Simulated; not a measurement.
Runs of the program on AcCl3. It takes space group P6_3/m (No. 176, hexagonal). The conventional cell has a = 7.630 Å, b = 7.630 Å, c = 4.560 Å, α = 90.00°, β = 90.00°, γ = 120.00°. Ac (site symmetry -6) is surrounded by 9 Cl at 3.03 to 3.09 Å. Cl (site symmetry m) has 3 Ac at 3.03 to 3.09 Å and 4 Cl at 3.46 Å as nearest neighbours.

| task | level | potentials or basis | spin | cutoff (eV) | smearing | points for each segment of the path | other keys | gap on the mesh (eV) | pressure (GPa) | largest force (eV/Å) |
| --- | --- | --- | --- | --- | --- | --- | --- | --- | --- | --- |
| band structure | r2SCAN+D3(BJ)-ATM | NC | off | 1530 | tetrahedron | 10 | crystal.symmetry = detect False | 5.43 | -1.7 | 0.37 |
| band structure | RPBE | NC with PseudoDojo standard (PBE files) | off | 850 | methfessel-paxton 0.001 eV | 10 | scf.convergence.dr2_threshold = 1e-06; hamiltonian.xc = rpbe; … | 5.07 | (a) | 0.29 |
| density of states | r2SCAN+D4 | built-in PAW earlier set | SOC, no magnetisation | 590 | gaussian 0.025 eV | - | - | 5.34 | -1.6 | 0.37 |
| electrostatic potential | BLYP | NC with PseudoDojo standard (PBE files) | SOC, no magnetisation | 850 | fermi-dirac 0.05 eV | - | - | 4.86 | (b) | 0.21 |

Alike in all rows: cell as given; k mesh 4 × 4 × 6.

**Question.** Fill in the values left out.

**Answer.** (a) 1.5; (b) 2.3.

Caveats: the potentials were made for another functional, which shifts forces and pressure (some runs); the magnetic or orbital state may not be the lowest (some runs); spin-orbit coupling is left out, which moves the levels of the heavy elements (some runs); with tetrahedron occupations forces and stress needn't match the slope of the energy (some runs); the thresholds are loose for stress (some runs); the PAW data sets come from PBE, with cores solved anew for the run's functional, which leaves a small shift of forces and pressure (some runs).

A k mesh can miss the band edges, and rows without SOC leave out spin-orbit coupling on Ac.

The runs don't all hold the same shells in valence.

Runs at the PBE level aren't shown here.

Timing: 4 timed runs behind this (inputs of 8 atoms) took 43 s to 15 min of wall time each, on 4 threads of Arm Neoverse V1. Of these: RPBE band structure, 43 s. Launch command: `dft run input.yaml --threads 4 --pin off --max-ram 10240MiB --backend cpu --events-out ev --progress --plain --runs-dir out`. The hosts were shared, so the times are rough. The program was a development build.
